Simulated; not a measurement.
## SCF settings study, V3S

V3S is taken as an experimental structure (space group I-42m), 16 atoms in the cell. Sizeable forces remain on the atoms, so the positions aren't those of the computed minimum. Source: COD entry 2310928, which need not be the ambient phase.

```
CELL_PARAMETERS angstrom
-4.73500 4.73500 2.29450
4.73500 -4.73500 2.29450
4.73500 4.73500 -2.29450
ATOMIC_POSITIONS crystal
V 0.84320 0.84320 0.18640
V 0.15680 0.34320 0.00000
V 0.65680 0.65680 0.81360
V 0.34320 0.15680 0.00000
V 0.45000 0.45000 0.40000
V 0.55000 0.95000 0.00000
V 0.05000 0.05000 0.60000
V 0.95000 0.55000 0.00000
V 0.00000 0.35500 0.35500
V 0.64500 0.00000 0.64500
V 0.00000 0.64500 0.64500
V 0.35500 0.00000 0.35500
S 0.50000 0.78510 0.28510
S 0.21490 0.50000 0.71490
S 0.50000 0.21490 0.71490
S 0.78510 0.50000 0.28510
```

Numbers behind element symbols give the atom's place in this list.

Method: development build ahead of 0.2.0, DFT, r2SCAN, PAW, plane waves, scalar-relativistic.

```
Plane-wave cutoff : 500 eV
k-point mesh      : 3×3×2 (Γ-centred)
Occupations       : Fermi–Dirac smearing, 0.02 eV
Valence electrons : 180
Spin              : collinear, starting moments V1 2.00, V2 2.00, V3 2.00, V4 2.00, V5 2.00, V6 2.00, V7 2.00, V8 2.00, V9 2.00, V10 2.00, V11 2.00, V12 2.00 μB
```

Site moments are integrals over atomic spheres and don't add up to the total.

The starting density is a sum of atomic densities. β is the mixing step of the charge; the magnetisation has a step of its own, which the program sets unless it is named.

A small moment in a metal is sensitive to the mesh and the smearing. Only one magnetic start was run, with no search, so the state need not be the lowest.

The mesh has less symmetry than the lattice, which lowers the symmetry of the run.

The run was started with:
```sh
dft run input.yaml --threads 2 --pin off --max-ram 5120MiB --backend cpu --events-out ev --progress --plain --runs-dir out
```

Machine: 2 threads of Arm Neoverse V2, on a shared host.

Each row changes the named settings. The search for lower states is off throughout, and rows that name a mixer don't switch to direct minimisation unless they say so. “A, then B” is a new run with the settings A changed by B. Counts include iterations that the program adds to test a close or to solve more bands, and some failed runs stop two short of their limit.

| settings | iteration limit | outcome | wall time (s) | result against the default run |
| --- | --- | --- | --- | --- |
| default SCF settings | default | converged in 45 iterations | 270 | reference |
| Fermi–Dirac width 0.001 eV, no switch to direct minimisation | 80 | converged in 59 iterations | 320 | free energy shifted by +0.5 meV/atom, zero-width estimate shifted by +0.1 meV/atom, forces change by up to 0.055 eV/Å, moments V1 0.03, V2 -0.01, V3 0.04, V4 -0.01, V5 0.11, V6 0.06, V7 0.09, V8 0.06, V9 0.05, V10 0.09, V11 0.09, V12 0.05 μB against V1 0.00, V2 0.00, V3 0.01, V4 0.00, V5 0.09, V6 0.01, V7 0.06, V8 0.01, V9 0.01, V10 0.04, V11 0.04, V12 0.01 |
| Broyden, β 0.9, history 16, no preconditioner | 80 | converged in 42 iterations | 300 | the same free energy |
| Anderson, β 0.5, backtracking line search | 80 | converged in 44 iterations | 280 | the same free energy |
| linear mixing, β 0.5, no preconditioner | 80 | cut off at the time limit after 21 iterations | 710 | diverges |
| cutoff 30 eV | 80 | input refused | 0.1 | inconsistent input (basis.ecutwfc, kpoints): the smallest per-k basis holds n_pw = 68 plane waves (k-point 6, counted from 0 among those solved) but the deck needs at least 102 band(s) per channel, [...] |
| iteration limit 15 | 15 | not converged after 15 iterations | 82 | cut off early |

With the default settings (Broyden mixing, preconditioner Kerker) the run converges, weakly magnetic, site moments V1 0.00, V2 0.00, V3 0.01, V4 0.00, V5 0.09, V6 0.01, V7 0.06, V8 0.01, V9 0.01, V10 0.04, V11 0.04, V12 0.01 μB, total 0.31 μB per cell, no gap on the k-mesh. At the default threshold and band count the same state takes 42 iterations at best (“Broyden, β 0.9, history 16, no preconditioner”) and 45 at worst (“default SCF settings”). 3 of 7 runs gave no result.
